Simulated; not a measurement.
**CoGe: further runs on the relaxed cell**

The task here is to estimate one member of a computed series from the others.

Computed with an electronic-structure code (DFT PBEsol, scalar-relativistic, plane waves, PAW, unless a step's input says otherwise).

**The system as given**

The structure is monoclinic, space group C2/m (No. 12). Conventional cell: a = 11.519 Å, b = 3.713 Å, c = 4.864 Å, α = 90.00°, β = 99.54°, γ = 90.00°. Co (site symmetry 2/m) is surrounded by 6 Ge at 2.37 to 2.42 Å and 4 Co at 2.43 to 2.55 Å. Co (site symmetry 2/m) has 6 Ge at 2.35 to 2.40 Å and 4 Co at 2.43 to 2.55 Å as nearest neighbours. Co (site symmetry m) is surrounded by 6 Ge at 2.36 to 2.48 Å and 4 Co at 2.55 to 2.66 Å. Ge (site symmetry m) has 6 Co at 2.40 to 2.48 Å as nearest neighbours. Around Ge (site symmetry m) lie 6 Co at 2.35 to 2.37 Å.

Structure file:

```cif
data_structure
_symmetry_space_group_name_H-M 'P 1'
_symmetry_Int_Tables_number 1
_cell_length_a 6.0513
_cell_length_b 6.0513
_cell_length_c 4.8639
_cell_angle_alpha 99.078
_cell_angle_beta 99.078
_cell_angle_gamma 35.735
_cell_volume 102.58
loop_
_atom_site_label
_atom_site_type_symbol
_atom_site_fract_x
_atom_site_fract_y
_atom_site_fract_z
_atom_site_occupancy
Co1 Co 0.00000 0.00000 0.00000 1
Co2 Co 0.00000 0.00000 0.50000 1
Co3 Co 0.80278 0.80278 0.67299 1
Co4 Co 0.19722 0.19722 0.32701 1
Ge1 Ge 0.81663 0.81663 0.18106 1
Ge2 Ge 0.18337 0.18337 0.81894 1
Ge3 Ge 0.56957 0.56957 0.28143 1
Ge4 Ge 0.43043 0.43043 0.71857 1
```

It goes back to an entry of the Materials Project, which need not be the stable form.

This cell was relaxed beforehand with the same method: volume 12.82 Å³/atom, gap on the mesh none (metal).

The first run:

The input, input.yaml:

```yaml
crystal:
  lattice:
    - [5.7012924942, -1.837921109, -0.0059615921]
    - [5.7012924942, 1.837921109, -0.0059615921]
    - [-0.7932420657, 0.0, 4.748965419]
  atoms:
    - { symbol: Co, position: [0.0, 0.0, 0.0] }
    - { symbol: Co, position: [0.0, 0.0, 0.5] }
    - { symbol: Co, position: [0.8027816938, 0.8027816938, 0.6729854751] }
    - { symbol: Co, position: [0.1972183062, 0.1972183062, 0.3270145249] }
    - { symbol: Ge, position: [0.8166319769, 0.8166319769, 0.1810615439] }
    - { symbol: Ge, position: [0.1833680231, 0.1833680231, 0.8189384561] }
    - { symbol: Ge, position: [0.5695692598, 0.5695692598, 0.2814340445] }
    - { symbol: Ge, position: [0.4304307402, 0.4304307402, 0.7185659555] }
basis:
  ecutwfc: 420
kpoints:
  mp_grid: { grid: [10, 10, 8] }
hamiltonian:
  xc: pbesol
scf:
  occupations: { method: gaussian, width: 0.1 }
output:
  forces: true
  stress: true
  eigenvalues: true
relax:
  adjacent_minimum: "off"
  f_tol: 0.01
  max_steps: 30
  cell: { stress_tol: 0.1, fix: [volume] }
```

Command:

```sh
$ dft run input.yaml --threads 2 --pin off --max-ram 5120MiB --backend cpu --events-out ev --progress --plain --runs-dir out
```

Steps of the session up to this table: Volume × 0.97; Point at V/V0 = 1.03; The cell scaled to 0.94 of its volume; The cell scaled to 1.06 of its volume; The cell scaled to 0.91 of its volume; The cell scaled to 1.10 of its volume; Point at V/V0 = 0.88.

One table of the session follows, with a row left open; its other results are not shown here.

It belongs to the step «Fit of the equation of state». 

```
volume (Å³/atom)  energy above the lowest point (meV/atom)  pressure (GPa)
          11.284                                     121.1           28.90
          11.669                                      63.5           19.48
          12.054                                         ?               ?
          12.438                                       6.3            5.34
          12.823                                       0.0            0.00
          13.208                                       5.7           -4.65
          13.592                                      21.7           -8.61
          14.105                                      56.6          -12.95
```

Estimate the missing values for volume (Å³/atom) = 12.054.

Worked estimate for «energy above the lowest point (meV/atom)». A straight line through the neighbours (11.669, 63.5) and (12.438, 6.3) gives 63.5 + (6.3 − 63.5) × (12.054 − 11.669) / (12.438 − 11.669) = 34.9; a parabola fitted to 4 rows on both sides gives 26.3.

As computed: energy above the lowest point (meV/atom): 26.5; pressure (GPa): 11.68. In «energy above the lowest point (meV/atom)» the line misses by +8.4 and the parabola by -0.2.

Limits of these values: The final runs have no spin polarisation, so no magnetic state was tried and one may lie lower.

Wall-clock times with 8 atoms in the input, where recorded: PBEsol fixed-volume relaxation (5 runs), 2 to 2.6 min each; PBEsol cell relaxation, 2.5 min. They ran on 2 threads of Intel Xeon 6975P-C (Granite Rapids). Each time covers all that its run computed. The hosts were shared with other jobs. The program was a development build.
